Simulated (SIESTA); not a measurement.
CaF2:

```
Ca F
1.0
     3.53250    0.00000    0.00000
     0.00000    4.16744    0.00000
     0.00000    0.00000    5.97778
Ca F
2 4
Cartesian
  0.0000 3.5633 1.2070
  0.0000 0.6041 4.1959
  1.7663 3.7939 2.8698
  0.0000 1.5287 2.0982
  0.0000 2.6387 5.0871
  1.7663 0.3735 5.8587
```

The cell comes from a database or a generator and needn't be the stable form of this composition.

Base run:

| Property | Result |
| --- | --- |
| Program | SIESTA 5.4.2 |
| Functional | LDA |
| Potentials or basis | PseudoDojo 0.4 standard (LDA files) |
| Basis | DZP (energy shift 0.003 Ry; two zetas on semicore shells; d shell added on Ca) |
| Grid cutoff | 800 Ry |
| Energy shift | 0.003 Ry |
| k mesh | 8 × 7 × 5 |
| Occupations | fermi-dirac, width 0.05 eV |
| Spin | no spin polarisation |

Its results: band gap on the k mesh 5.89 eV, indirect (least direct gap 6.28 eV); pressure -7.8 GPa; largest force 0.181 eV/Å.

The run is repeated on the same cell with these changes: functional from LDA to PBEsol; potentials or basis from PseudoDojo 0.4 standard (LDA files) to PseudoDojo 0.4 standard (PBEsol files). What comes out?

Band gap on the k mesh 6.10 eV, indirect (least direct gap 6.48 eV); pressure -3.7 GPa; largest force 0.102 eV/Å.

Caveats: the basis of atomic orbitals isn't converged, which shifts pressures, moduli and gaps.

Not every run made on this cell is shown here.

Wall-clock times with 6 atoms in the input: LDA band structure, 68 s; PBEsol band structure, 75 s. They ran on one thread of Intel Xeon 6975P-C (Granite Rapids). Launch command of the longer: `siesta CaF2.fdf > CaF2.out 2>&1`. Each time covers all that its run computed. The hosts were shared with other jobs.
